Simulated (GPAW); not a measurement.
**DyN in GPAW: convergence with plane-wave cutoff (eV)**

The system is DyN.

```xyz
2
Lattice="0.0000 2.4525 2.4525 2.4525 0.0000 2.4525 2.4525 2.4525 0.0000" Properties=species:S:1:pos:R:3 pbc="T T T"
Dy    0.0000    0.0000    0.0000
N     2.4525    2.4525    2.4525
```

* Program: GPAW 26.7.0
* Task: convergence study
* Functional: r2SCAN
* Potentials or basis: GPAW PAW data sets (gpaw-data 1.2.1)
* Cutoff: 300 eV
* Basis: pw
* k mesh: 7 × 7 × 7
* Occupations: fermi-dirac, width 0.05 eV
* Spin: collinear spin, ferromagnetic start
* Starting moments: [5.0, 0.0] μB

These are the settings of the first run; the series varies plane-wave cutoff (eV), with any setting tied to it.

Hardware: 1 thread of Arm Neoverse V2 (shared host).

Question: The values tried are 300, 350, 400, 500, 600, 700, 800, 1000, 1200, loosest first. From which on does the pressure stay within 0.1 GPa of the tightest run that finished?

Answer: From 1000 on.

| plane-wave cutoff (eV) | energy less the tightest run, at zero smearing (meV/atom) | pressure (GPa) | SCF cycles | CPU time (s) | peak memory (GiB) |
| --- | --- | --- | --- | --- | --- |
| 300 | 2613.46 | -54.72 | 18 | 42 | 0.92 |
| 350 | 1593.35 | -43.35 | 20 | 52 | 0.92 |
| 400 | 944.74 | -33.67 | 17 | 46 | 0.93 |
| 500 | 299.87 | -17.02 | 14 | 69 | 0.94 |
| 600 | 92.63 | -8.98 | 16 | 68 | 0.95 |
| 700 | 26.74 | -6.05 | 17 | 150 | 0.98 |
| 800 | 7.74 | -4.77 | 17 | 150 | 0.98 |
| 1000 | 1.93 | -4.41 | 17 | 230 | 1 |
| 1200 | 0.00 | -4.31 | 17 | 260 | 1.1 |

Not settled before the last step: the energy (to 1 meV/atom). The tightest run that finished is the yardstick and may itself not be fully converged.

Caveat, for the tightest run too: one-centre terms of the f shell are cut off; the magnetic or orbital state may not be the lowest; the PAW data sets were made with another functional, which shifts forces and pressure a little. The state reached can hang on the start; a lower one may exist.
